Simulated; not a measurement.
Choice of functional: InTe

```
CELL_PARAMETERS angstrom
0.00000 2.88500 2.88500
2.88500 0.00000 2.88500
2.88500 2.88500 0.00000
ATOMIC_POSITIONS crystal
In 0.00000 0.00000 0.00000
Te 0.50000 0.50000 0.50000
```

Atoms are numbered in the order listed.

The geometry is COD entry 1537681, unchecked; take it as a test cell.

Spin–orbit coupling is left out, though it moves levels of the heavy atoms by tenths of an eV or more.

One fixed cell is solved with several functionals by frozen-core PAW, scalar-relativistically. A positive pressure means that the functional wants a larger cell.

The PAW files were made with PBE; their cores are remade for each functional.

The runs use a Γ-centred 12×12×12 k mesh, Fermi–Dirac smearing of 0.03 eV, cutoff 420 eV, no spin polarisation.

Cutoffs: PBE 420 eV, LDA 420 eV, PBEsol 420 eV, r²SCAN 500 eV.

Problem. One of the runs gave P (GPa) = 19.39, lowest level at Γ above −25 eV, from the valence-band top or, without a gap, the Fermi level (eV) = -15.23. Which setting was it?
A. PBE
B. PBEsol
C. r²SCAN
D. LDA

Solution. A. The full set:
```
setting  P (GPa)  lowest level at Γ above −25 eV, from the valence-band top or, without a gap, the Fermi level (eV)
    PBE    19.39                                                                                             -15.23
    LDA    13.12                                                                                             -15.10
 PBEsol    15.27                                                                                             -15.13
 r²SCAN    18.57                                                                                             -15.96
```

Run times: 4 timed runs behind this (inputs of 2 atoms) needed 7.5 to 16 s of wall time each, on one thread (processor not recorded). The program was a development build.
